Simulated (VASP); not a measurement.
Si:

```
Si
1.0
     2.52700    0.00000    0.00000
    -1.26350    2.18845    0.00000
     0.00000    0.00000    2.37300
Si
1
Direct
  0.00000 0.00000 0.00000
```

This isn't the form of Si at room conditions, which is diamond.

- Program: VASP 6.6.1
- Task: relaxation of cell and atoms
- Functional: PBE
- Potentials or basis: VASP PAW PBE potentials, release 64 (Si)
- Cutoff: 520 eV
- k mesh: 20 × 20 × 18
- Occupations: gaussian, width 0.1 eV
- Spin: no spin polarisation

At the start: pressure 20.6 GPa; volume 13.12 Å³/atom.

**Question.** Where does the relaxation end?

**Answer.** Over 8 steps the energy falls by 111.2 meV/atom and the volume is 15.09 Å³/atom (+15.0 %); space group P6/mmm (No. 191, to 0.05 Å).

Step by step:
```
step  energy change (eV)  largest force (eV/Å)  pressure (GPa)  volume (Å³)
   1              0.0000                0.0000           20.63        13.12
   2             -0.0663                0.0000           -8.26        16.60
   3             -0.1102                0.0000           -0.04        15.07
   4             -0.1102                0.0000            0.26        15.03
   5             -0.1112                0.0000            0.23        15.06
   6             -0.1112                0.0000            0.23        15.06
   7             -0.1112                0.0000           -0.09        15.10
   8             -0.1112                0.0000           -0.03        15.09
```

Final structure:
```
Si
1.0
     2.65461    0.00000    0.00000
    -1.32731    2.29896    0.00000
     0.00000    0.00000    2.47276
Si
1
Direct
  0.00000 0.00000 0.00000
```

Caveat: the volume moved by +15 % from the deposited cell, more than functionals usually miss.

Timing: the PBE cell relaxation behind this took 33 s of wall time on one MPI rank of Intel Xeon 6975P-C (Granite Rapids). The command was `mpirun -np 1 vasp_std > vasp.out`. The host was shared with other jobs.
